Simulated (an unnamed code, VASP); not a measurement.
**Bi (Bi monolayer (from R-3m)) in two plane-wave programs**

Wanted: the spread between two codes on one cell, functional and k mesh. The cell is taken from a series of runs on this material, whose earlier steps may have relaxed, scaled, displaced or heated it; both programs get it as it stands.

Main program and level: unnamed code; plane waves, with VASP 6.6.1 beside it; PBE0.

## (1) Set-up

The cell holds 2 atoms: 2 Bi. Its edges and angles: a = 4.343 Å, b = 4.343 Å, c = 35.000 Å, α = 90.0°, β = 90.0°, γ = 120.0°. Vacuum lies along c.

Coordinates:

```cif
data_structure
_symmetry_space_group_name_H-M 'P 1'
_symmetry_Int_Tables_number 1
_cell_length_a 4.3427
_cell_length_b 4.3427
_cell_length_c 35.0000
_cell_angle_alpha 90.000
_cell_angle_beta 90.000
_cell_angle_gamma 120.000
_cell_volume 571.65
loop_
_atom_site_label
_atom_site_type_symbol
_atom_site_fract_x
_atom_site_fract_y
_atom_site_fract_z
_atom_site_occupancy
Bi1 Bi 0.00000 0.00000 0.52463 1
Bi2 Bi 0.66667 0.33333 0.47537 1
```

## (2) the unnamed code: single point, PBE0

The unnamed code runs on its default PAW (the set named soft_2) files.

A single point takes one fixed geometry, so differences don't come from the geometry; what else differs is listed under the comparison.

input.yaml reads:

```yaml
crystal:
  lattice:
    - [4.3427467267, 0.0, 0.0]
    - [-2.1713733634, 3.7609289876, 0.0]
    - [0.0, 0.0, 35.0]
  atoms:
    - { symbol: Bi, position: [0.0, 1.0, 0.5246324146] }
    - { symbol: Bi, position: [0.6666666667, 0.3333333333, 0.4753675854] }
  periodic: [true, true, false]
basis:
  ecutwfc: 420
  xc_grid: 2
hamiltonian:
  xc: pbe0
kpoints:
  mp_grid: { grid: [3, 3, 1] }
scf:
  occupations: { method: fixed }
  max_iter: 60
output:
  forces: true
  eigenvalues: true
  write_potential: true
  volumetric_format: npy
```

On the command line:

```bash
$ dft run input.yaml --threads 4 --pin off --max-ram 10362MiB --backend cpu --events-out ev --progress --plain --runs-dir out
```

Numbers of over 12 decimals in the logs are rounded to 6 here.

What it wrote:

```text
Engine: dft, aarch64-unknown-linux-gnu
Pseudopotentials: kind: paw
Pseudopotential: Bi, paw, valence charge 15, recommended cutoff 420 eV (normal), Bi.paw
Functional definition: PBE0
  parameter a = 0.25
  parameter kappa = 0.804
  parameter beta = 0.066725
  exchange = (1 - a)*pbe_x(kappa = kappa, mu = beta*pi^2/3) + a*exact_x
  correlation = pbe_c(beta = beta)
davidson cushion auto → on  (no smearing: the cushion is to keep the highest requested band from converging to the state above it; pin scf.eigensolver.cushion to override)
Crystal: 2 atoms, lattice volume = 571.647 Å³
Basis set: ecut = 420 eV, 11259 PW (Γ), exchange–correlation on 60×60×480 points (8 copies of the dense FFT grid, shifted against one another)
Bands: 19, of which v1, the nominal top of the filled ones, is band 15 counted from 1 (14 counted from 0)
Symmetry: 12 space group operations
Space group: P-3m1 (ITA 164), of the structure as read, at distance tolerance 8.3e-5 Å
k-points: 3 of 9
Non-local potential: Bi, projectors of the file, l = 0: 2, l = 1: 2, l = 2: 2, l = 3: 2
PAW form: soft (Blöchl's): semilocal exchange-correlation on the pseudo side does not see the compensation charge
PAW frozen core: Bi, regenerated for the run's functional, and the local potential with it (the file was generated under x = pbe(κ = 0.804, μ = 0.219515), c = pbe(β = 0.066725))
PAW one-centre angular grid: Bi, 590 points (default); XC on 64 Gauss nodes
Initial density: superposition of atomic densities (neutral atoms: chi_scale 0, normalization atom), corrected by the library's trained network
Initial wavefunctions: pseudopotential atomic-orbital guess
Functional: x = pbe(κ = 0.804, μ = 0.219515), c = pbe(β = 0.066725), warm-up for x = 0.75 pbe(κ = 0.804, μ = 0.219515) + 0.25 exact, c = pbe(β = 0.066725)
SCF iter   1: F=—  HF=-24792.545581 eV  |F-HF|=—  |Δ(HF+E_count)|=         —  Δρ=1.47e-3  dr2=2.04e-2  ethr=1.77e-3  ⟨swp⟩=17.3  Hψ=280  notcnv=0
preconditioner: auto → none  [insulator: Δε(μ)=0.594 eV  Ē_g=6.884 eV  n_scr=18 (ndim 8)  ℏωp=4.5 eV  f_vac=0.816]
iter 2 solved again at ethr=6.46e-6 eV; its pass at ethr=6.78e-5 eV (dr2=1.94e-3 eV) is discarded
SCF iter   2: F=—  HF=-24792.543230 eV  |F-HF|=—  |Δ(HF+E_count)|=   2.35e-3  Δρ=6.00e-4  dr2=1.89e-3  ethr=6.46e-6  ⟨swp⟩=4.0  Hψ=333  notcnv=0  defer=3
SCF iter   3: F=—  HF=-24792.544439 eV  |F-HF|=—  |Δ(HF+E_count)|=   1.21e-3  Δρ=1.66e-4  dr2=1.02e-4  ethr=6.29e-6  ⟨swp⟩=5.3  Hψ=156  notcnv=0  defer=5
SCF iter   4: F=-24792.544613 eV  HF=-24792.544611 eV  |F-HF|=2.15e-6  |Δ(HF+E_count)|=   1.72e-4  Δρ=3.35e-5  dr2=5.84e-6  ethr=3.42e-7  ⟨swp⟩=5.7  Hψ=212  notcnv=0  defer=3
SCF 1 stopped early in 4 iterations: F = -24792.544613 eV  dr2 = 5.84e-6
  greatest PAW one-centre occupation: 0.987 electrons in one spin orbital (limit 2), on the Bi atom at site 1 (counted from 0), in its partial waves of l = 2
Initial density: handed on by an earlier stage of this run
Initial wavefunctions: those handed on with the density
Functional: x = 0.75 pbe(κ = 0.804, μ = 0.219515) + 0.25 exact, c = pbe(β = 0.066725)
Exchange kernel: α = 0.2500, full range, Wigner–Seitz truncation, v(0) = 9098.2174 eV·Å³, q-mesh 3×3×1, nearest image of the exchange supercell L = 13.03 Å, pair-density grid 24×24×160, without the augmentation charges, whose exchange is taken in its separable form by FFT convolution over the k-point mesh (sized by the pseudopotential files, 27×27×240 at the most)
Frozen-core exchange: fock
SCF iter   1: F=—  HF=-24793.855399 eV  |F-HF|=—  |Δ(HF+E_count)|=         —  Δρ=1.40e-3  dr2=6.21e-3  ethr=1.95e-7  ⟨swp⟩=18.7  Hψ=397  notcnv=2
preconditioner: auto → none  [insulator: Δε(μ)=1.722 eV  Ē_g=7.519 eV  n_scr=18 (ndim 8)  ℏωp=4.3 eV  f_vac=0.819]
SCF iter   2: F=—  HF=-24793.854366 eV  |F-HF|=—  |Δ(HF+E_count)|=   1.03e-3  Δρ=5.31e-4  dr2=1.77e-3  ethr=1.95e-7  ⟨swp⟩=6.0  Hψ=254  notcnv=0  defer=3
SCF iter   3: F=—  HF=-24793.862915 eV  |F-HF|=—  |Δ(HF+E_count)|=   8.55e-3  Δρ=3.36e-4  dr2=4.33e-4  ethr=1.95e-7  ⟨swp⟩=7.0  Hψ=270  notcnv=0  defer=2
SCF iter   4: F=—  HF=-24793.862868 eV  |F-HF|=—  |Δ(HF+E_count)|=   4.75e-5  Δρ=5.32e-5  dr2=5.89e-5  ethr=1.95e-7  ⟨swp⟩=5.7  Hψ=218  notcnv=0  defer=3
SCF iter   5: F=—  HF=-24793.863141 eV  |F-HF|=—  |Δ(HF+E_count)|=   2.73e-4  Δρ=4.63e-5  dr2=1.77e-5  ethr=2.85e-8  ⟨swp⟩=6.0  Hψ=221  notcnv=0  defer=3
SCF iter   6: F=-24793.863137 eV  HF=-24793.863137 eV  |F-HF|=1.21e-7  |Δ(HF+E_count)|=   4.17e-6  Δρ=6.48e-6  dr2=3.74e-6  ethr=2.85e-8  ⟨swp⟩=5.0  Hψ=194  notcnv=0  defer=3
SCF 2 stopped early in 6 iterations: F = -24793.863137 eV  dr2 = 3.74e-6
  Residual-converged pass: ⟨swp⟩=5.3  Hψ=207  notcnv=0  max |occ|·‖R‖ = 6.1e-6 eV (tolerance 6.7e-6 eV)  dr2=3.76e-6  dr2_onsite=5.52e-8  max |Δocc| = 0.0e0
hybrid outer 1: dexx = +1.001e-2 eV, tail = 2.73e-5 eV
Exchange kernel: α = 0.2500, full range, Wigner–Seitz truncation, v(0) = 9098.2174 eV·Å³, q-mesh 3×3×1, nearest image of the exchange supercell L = 13.03 Å, pair-density grid 24×24×160, without the augmentation charges, whose exchange is taken in its separable form by FFT convolution over the k-point mesh (sized by the pseudopotential files, 27×27×240 at the most)
Frozen-core exchange: fock
SCF iter   1: F=—  HF=-24793.862999 eV  |F-HF|=—  |Δ(HF+E_count)|=         —  Δρ=1.19e-5  dr2=1.76e-6  ethr=4.54e-7  ⟨swp⟩=4.0  Hψ=132  notcnv=0
preconditioner: auto → none  [insulator: Δε(μ)=1.765 eV  Ē_g=7.536 eV  n_scr=18 (ndim 8)  ℏωp=4.3 eV  f_vac=0.820]
SCF iter   2: F=—  HF=-24793.863001 eV  |F-HF|=—  |Δ(HF+E_count)|=   2.01e-6  Δρ=7.68e-6  dr2=4.33e-7  ethr=4.30e-9  ⟨swp⟩=5.7  Hψ=209  notcnv=0  defer=2
SCF iter   3: F=—  HF=-24793.863001 eV  |F-HF|=—  |Δ(HF+E_count)|=   5.08e-8  Δρ=2.88e-6  dr2=3.48e-8  ethr=1.31e-9  ⟨swp⟩=4.3  Hψ=152  notcnv=0  defer=3
SCF iter   4: F=—  HF=-24793.863001 eV  |F-HF|=—  |Δ(HF+E_count)|=   1.61e-8  Δρ=7.64e-7  dr2=3.62e-9  ethr=1.12e-10  ⟨swp⟩=5.3  Hψ=205  notcnv=0  defer=3
SCF iter   5: F=-24793.863001 eV  HF=-24793.863001 eV  |F-HF|=4.00e-11  |Δ(HF+E_count)|=  3.06e-10  Δρ=1.69e-7  dr2=5.75e-11  ethr=1.13e-11  ⟨swp⟩=4.3  Hψ=156  notcnv=0  defer=3
SCF 3 converged in 5 iterations: F = -24793.863001 eV  dr2 = 5.75e-11
  Residual-converged pass: ⟨swp⟩=4.7  Hψ=193  notcnv=0  max |occ|·‖R‖ = 4.0e-7 eV (tolerance 4.4e-7 eV)  dr2=5.81e-11  dr2_onsite=1.98e-11  max |Δocc| = 0.0e0
hybrid outer 2: dexx = +2.293e-6 eV, tail = 1.17e-8 eV, Δε = 3.12e-3 eV (about 7.87e-5 eV left of the loop's levels), ΔF = 5.22e-3 eV/Å (tail 6.24e-4)
hybrid SCF converged: 2 outer / 11 inner (+4 warm-up), last move |dexx| = 2.29e-6 eV, tail = 1.17e-8 eV
Stability not checked: this state was not tested for a lower state beside it, because the functional holds exact exchange (a hybrid, or Hartree-Fock), whose exchange loop this test does not read (fock_operator; see scf.lower_state_search)
Free energy (F): -24793.863001 eV
Frozen-core exchange: fock
Harris-Foulkes:  -24793.863001 eV  (|F-HF|=4.00e-11)
Internal energy: -24793.863001 eV  (E = F + TS)
E sigma→0 (E₀):  -24793.863001 eV
Fermi energy:    -4.630671 eV
--- Per-component energies (eV) ---
  E_band       = -679.472214
  E_kinetic    = 602.747316
  E_local      = -41111.581943  (includes V_loc(G=0)·N_el)
  E_nonlocal   = 1121.153793
  E_hartree    = 19816.834322
  E_xc         = -231.374360
  E_vxc        = -220.140375  (∫ρ·V_xc dr)
  E_exx        = -82.138622  (= α·E_x^exact, valence–valence)
  E_paw        = -21317.153518  (= ΣΔE_a)
  E_vpaw       = -541.041766  (= ΣTr[D̂ρ^β])
  E_aug_tail   = -0.000873  (compensation charges beyond the density's cutoff)
  E_ewald      = 16407.272635
  E_core_change = 0.378250  (= ΣΔE_core)
  E_smearing   = -0.000000  (= −TS)
  E_closure    = -0.000001  (closes the sum)
  Σ components = -24793.863001   (vs F -24793.863001, Δ=0.00e0)
--- Forces (eV/Å), atoms counted from 1 ---
  atom   1  Bi     0.00000000    -0.00000000    -0.54317917
  atom   2  Bi    -0.00000000    -0.00000000     0.54317917
  max |Σ_I F_I| component: 7.23e-20 eV/Å
--- Band table (eV) ---
  k-point 0: bands = [... 11 lower, -13.6158, -5.3527, -4.6307, -4.6307, -2.8648, -0.7996, -0.7996, -0.0896]
  k-point 1: bands = [... 11 lower, -14.2658, -7.7185, -5.8987, -5.8558, -2.4863, -0.6696, -0.0947, 0.9358]
  k-point 2: bands = [... 11 lower, -15.5896, -8.0600, -6.7707, -6.7707, -2.0650, -0.2833, -0.2833, 2.5310]
  the weakly bound empty levels are not read free of the cell's end (exact_exchange)
```

The job ended after 17 s (4 threads of Arm Neoverse V2, shared host; peak memory 1.1 GiB).

## (3) VASP: single point, PBE0

The same cell, functional and mesh now go to VASP, with its own data sets.

Lines of VASP's logs that name or quote its potential files are left out.

The run reads the wave functions of an earlier VASP run, which isn't shown here.

INCAR reads:

```
SYSTEM = Bi
PREC = Accurate
ENCUT = 400
EDIFF = 1E-06
NELM = 100
ISMEAR = 0
SIGMA = 0.01
LREAL = .FALSE.
ALGO = Normal
LHFCALC = .TRUE.
AEXX = 0.25
GGA = PE
LASPH = .TRUE.
NBANDS = 21
PRECFOCK = Fast
LORBIT = 11
LWAVE = .FALSE.
LCHARG = .FALSE.
NCORE = 8
ISIF = 2
LDIPOL = .TRUE.
IDIPOL = 3
DIPOL = 0.5 0.5 0.5
LVHAR = .TRUE.
```

POSCAR reads:

```
Bi
1.0
    4.3427467267      0.0000000000      0.0000000000
   -2.1713733634      3.7609289876      0.0000000000
    0.0000000000      0.0000000000     35.0000000000
Bi
2
Direct
    0.0000000000      0.0000000000      0.5246324146
    0.6666666667      0.3333333333      0.4753675854
```

KPOINTS reads:

```
Automatic mesh
0
Gamma
3 3 1
0 0 0
```

The projector-augmented-wave data sets are Bi_d (PBE family, release 64).

On the command line:

```bash
$ mpirun -np 8 vasp_std
```

What it wrote:

```text
[banner, memory and clock lines left out]
running    8 mpi-ranks, on    1 nodes
 distrk:  each k-point on    8 cores,    1 groups
 distr:  one band on    8 cores,    1 groups

 POSCAR found type information on POSCAR Bi
 POSCAR found :  1 types and       2 ions
|                                                                             |
|           W    W    AA    RRRRR   N    N  II  N    N   GGGG   !!!           |
|           W    W   A  A   R    R  NN   N  II  NN   N  G    G  !!!           |
|           W    W  A    A  R    R  N N  N  II  N N  N  G       !!!           |
|           W WW W  AAAAAA  RRRRR   N  N N  II  N  N N  G  GGG   !            |
|           WW  WW  A    A  R   R   N   NN  II  N   NN  G    G                |
|           W    W  A    A  R    R  N    N  II  N    N   GGGG   !!!           |
|                                                                             |
|     For optimal performance we recommend to set                             |
|       NCORE = 2 up to number-of-cores-per-socket                            |
|     NCORE specifies how many cores store one orbital (NPAR=cpu/NCORE).      |
|     This setting can greatly improve the performance of VASP for DFT.       |
|     The default, NCORE=1 might be grossly inefficient on modern             |
|     multi-core architectures or massively parallel machines. Do your        |
|     Unfortunately you need to use the default for GW and RPA                |
|     calculations (for HF NCORE is supported but not extensively tested      |
|     yet).                                                                   |
|                                                                             |

 LDA part: xc-table for (Slater+PW92), standard interpolation
 found WAVECAR, reading the header
 POSCAR, INCAR and KPOINTS ok, starting setup
 FFT: planning ... GRIDC
 FFT: planning ... GRID_SOFT
 FFT: planning ... GRID
 reading WAVECAR
 the WAVECAR file was read successfully
 initial charge from wavefunction
 entering main loop
       N       E                     dE             d eps       ncg     rms          rms(c)
DAV:   1    -0.977148996811E+01   -0.97715E+01   -0.61293E-01   141   0.723E+00    0.361E-01
DAV:   2    -0.978327033231E+01   -0.11780E-01   -0.36483E-02   170   0.111E+00    0.264E-01
DAV:   3    -0.978399523455E+01   -0.72490E-03   -0.15485E-03   186   0.206E-01    0.163E-01
DAV:   4    -0.978420671135E+01   -0.21148E-03   -0.30653E-04   194   0.106E-01    0.100E-01
DAV:   5    -0.978429958035E+01   -0.92869E-04   -0.47915E-05   162   0.415E-02    0.618E-02
DAV:   6    -0.978434055149E+01   -0.40971E-04   -0.16374E-05   170   0.270E-02    0.385E-02
DAV:   7    -0.978435896777E+01   -0.18416E-04   -0.36408E-06   130   0.138E-02    0.240E-02
DAV:   8    -0.978436761129E+01   -0.86435E-05   -0.19418E-06   122   0.103E-02    0.150E-02
DAV:   9    -0.978437193218E+01   -0.43209E-05   -0.54202E-07    98   0.632E-03    0.935E-03
DAV:  10    -0.978437420835E+01   -0.22762E-05   -0.32819E-07    93   0.487E-03    0.591E-03
DAV:  11    -0.978437555163E+01   -0.13433E-05   -0.19662E-07    98   0.379E-03    0.373E-03
DAV:  12    -0.978437642069E+01   -0.86906E-06   -0.12705E-07    93   0.280E-03
   1 F= -.97843764E+01 E0= -.97843764E+01  d E =-.856149E-45
```

OUTCAR, selected parts (step 3):

```text
ion  position               nearest neighbor table
   1  0.000  0.000  0.525-   2 3.04   2 3.04   2 3.04
   2  0.667  0.333  0.475-   1 3.04   1 3.04   1 3.04

  LATTYP: Found a hexagonal cell.
 ALAT       =     4.3427467267
 C/A-ratio  =     8.0594154351

 Subroutine GETGRP returns: Found 12 space group operations
 (whereof  6 operations were pure point group operations)

The static configuration has the point symmetry C_3v.
 The point group associated with its full space group is D_3d.

 Found      3 irreducible k-points:

   k-points           NKPTS =      3   k-points in BZ     NKDIM =      9   number of bands    NBANDS=     21

   dimension x,y,z NGX =    28 NGY =   28 NGZ =  240
   dimension x,y,z NGXF=    56 NGYF=   56 NGZF=  480

   ENCUT  =  400.0 eV  29.40 Ry    5.42 a.u.   7.08  7.08 57.08*2*pi/ulx,y,z

   NELECT =      30.0000    total number of electrons

 k-points in reciprocal lattice and weights: Automatic mesh
   0.00000000  0.00000000  0.00000000       0.111
   0.33333333  0.00000000  0.00000000       0.667
   0.33333333  0.33333333  0.00000000       0.222

  exchange ACFDT corr.  =         0.00000000  see jH, gK, PRB 81, 115126

 dipolmoment           0.000000      0.000000     -0.000003 electrons x Angstroem

 average (electrostatic) potential at core
       1-106.7613       2-106.7613

 E-fermi :  -3.3137

 k-point     1 :       0.0000    0.0000    0.0000
  band No.  band energies     occupation
    ...
     11     -16.8446      2.00000
     12     -12.3847      2.00000
     13      -4.1134      2.00000
     14      -3.4122      2.00000
     15      -3.4122      2.00000
     16      -1.6256      0.00000
     17       0.4748      0.00000
     18       0.4748      0.00000
     19       1.0941      0.00000
     20       1.0954      0.00000
    ...

 k-point     2 :       0.3333    0.0000    0.0000
  band No.  band energies     occupation
    ...
     11     -15.8170      2.00000
     12     -13.0355      2.00000
     13      -6.4719      2.00000
     14      -4.6721      2.00000
     15      -4.6114      2.00000
     16      -1.2324      0.00000
     17       0.5746      0.00000
     18       1.1699      0.00000
     19       2.1462      0.00000
     20       2.2844      0.00000
    ...

 k-point     3 :       0.3333    0.3333    0.0000
  band No.  band energies     occupation
    ...
     11     -14.3610      2.00000
     12     -14.3610      2.00000
     13      -6.8234      2.00000
     14      -5.5215      2.00000
     15      -5.5215      2.00000
     16      -0.7987      0.00000
     17       0.9557      0.00000
     18       0.9557      0.00000
     19       3.7714      0.00000
     20       4.2365      0.00000
    ...

  Total        0.4070546      0.4070546     -1.0155885     -0.0000000      0.0000000     -0.0000000
  in kB        1.1408683      1.1408683     -2.8464310     -0.0000000      0.0000000     -0.0000000
  external PRESSURE =      -0.1882315 kB  Pullay stress =       0.0000000 kB

  energy-cutoff  :      400.00
  volume of cell :      571.65
      direct lattice vectors                 reciprocal lattice vectors
     4.342746727  0.000000000  0.000000000     0.230269012  0.132945876  0.000000000
    -2.171373363  3.760928988  0.000000000     0.000000000  0.265891753  0.000000000
     0.000000000  0.000000000 35.000000000     0.000000000  0.000000000  0.028571429

 POSITION                                       TOTAL-FORCE (eV/Angst)
 -----------------------------------------------------------------------------------
      0.00000      0.00000     18.36213        -0.000000      0.000000     -0.532690
      2.17137      1.25364     16.63787         0.000000     -0.000000      0.532690
 -----------------------------------------------------------------------------------
    total drift:                                0.000000     -0.000001     -0.000095

  FREE ENERGIE OF THE ION-ELECTRON SYSTEM (eV)
  ---------------------------------------------------
  free  energy   TOTEN  =        -9.7843764207 eV

  energy  without entropy=       -9.7843764207  energy(sigma->0) =       -9.78437642

 vacuum level on the upper side and lower side of the slab         1.248         1.248

 total charge
# of ion       s       p       d       tot
------------------------------------------
    1        1.555   1.425   9.903  12.882
    2        1.555   1.425   9.903  12.882
--------------------------------------------------
tot          3.110   2.849  19.805  25.764
```

## (4) Differences

Known differences besides the potentials themselves: exact exchange at q = 0 is treated differently, which shows on coarse meshes; VASP keeps PBE cores, the unnamed code makes them for the functional; fixed occupations in the unnamed code, narrow Gaussian smearing in VASP; the unnamed code cuts the interaction across the vacuum, VASP repeats the sheet with a dipole correction (LDIPOL); the cutoff is 420 eV in the unnamed code and 400 eV in VASP; VASP takes a coarser grid for exact exchange (PRECFOCK = Fast). Total energies have different zeros and are not compared.

Compared:

```csv
quantity,unnamed code,VASP,difference
gap on the k mesh (eV),1.766,1.787,-0.021
```

Forces (eV/Å; atoms numbered as in POSCAR):

```csv
atom,"unnamed code x, y, z","VASP x, y, z"
Bi1,"0.000, 0.000, -0.543","0.000, 0.000, -0.533"
Bi2,"0.000, 0.000, 0.543","0.000, 0.000, 0.533"
```

The forces differ by 6.1 meV/Å r.m.s., which is 2.0 % of the r.m.s. force of 0.308 eV/Å (both taken over all components). A gap on the mesh is an upper bound, since the band edges may lie between its points; neither run holds spin-orbit coupling, which can move the band edges of a compound of Bi. Where the cell holds vacuum, a pressure given here is an average over it and none of the material.

## (5) Summary of results

```yaml
r_m_s_force_difference_single_point_pbe0: 2.0 % of the r.m.s. force
```

**Reading.** The r.m.s. force difference is 2.0 % of the r.m.s. force (single point, PBE0), within the 3 % picked in this series as the mark of a large difference. How closely two codes agree says nothing of how well the functional describes the real material.

[Lines on the potential files, build, host, timing and source positions are cut from VASP's logs without a mark.]

[Logs are printed without paths, hosts, clocks, repeated set-up lines and the standing remarks that a program may print on its own settings, such as how far it seeks lower states.]

[Hosts, paths, dates, database ids (printed as entryN), source tags and the programs' standing remarks are cut or masked in the printed files.]

[VASP runs that did not converge can be left out without a line of their own.]
